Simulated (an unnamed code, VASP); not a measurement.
**One calculation of ZnO (zincite), two programs**

```xyz
4
Lattice="3.2672 0.0000 0.0000 -1.6336 2.8295 0.0000 0.0000 0.0000 5.2630" Properties=species:S:1:pos:R:3 pbc="T T T"
Zn    0.0000    1.8863    2.6299
Zn    1.6336    0.9432   -0.0016
O     1.6336    0.9432    1.9963
O     0.0000    1.8863    4.6278
```

Alike in both runs: functional r2SCAN; k mesh 9 × 9 × 6; occupations gaussian, width 0.02 eV; no spin polarisation.

The unnamed code relaxed the structure, and its values are those at the end. VASP's run is a single point on that final structure, the one shown.

|  | VASP | unnamed code |
| --- | --- | --- |
| version | VASP 6.6.1 | unnamed code |
| potentials or method | VASP PAW PBE potentials, release 64 (Zn, O) | scalar-relativistic, plane waves, PAW |
| plane-wave cutoff (eV) | 520 | 500 |
| valence electrons in the cell | 36 | 36 |

VASP gave:

```
gap on the k mesh at the Fermi level (eV) : 1.19
least direct gap on the mesh (eV)         : 1.19
pressure (GPa)                            : -3.3
rms of the force components (eV/Å)        : 0.010
```

Task: Estimate the unnamed code's values.

Result: gap on the k mesh at the Fermi level (eV): 1.19; least direct gap on the mesh (eV): 1.19; pressure (GPa): -4.2; rms of the force components (eV/Å): 0.000.

Caveats: the PAW data sets were made with another functional, which shifts forces and pressure a little (VASP). r2SCAN opens gaps a little over a GGA but as a rule still falls short of measured ones.
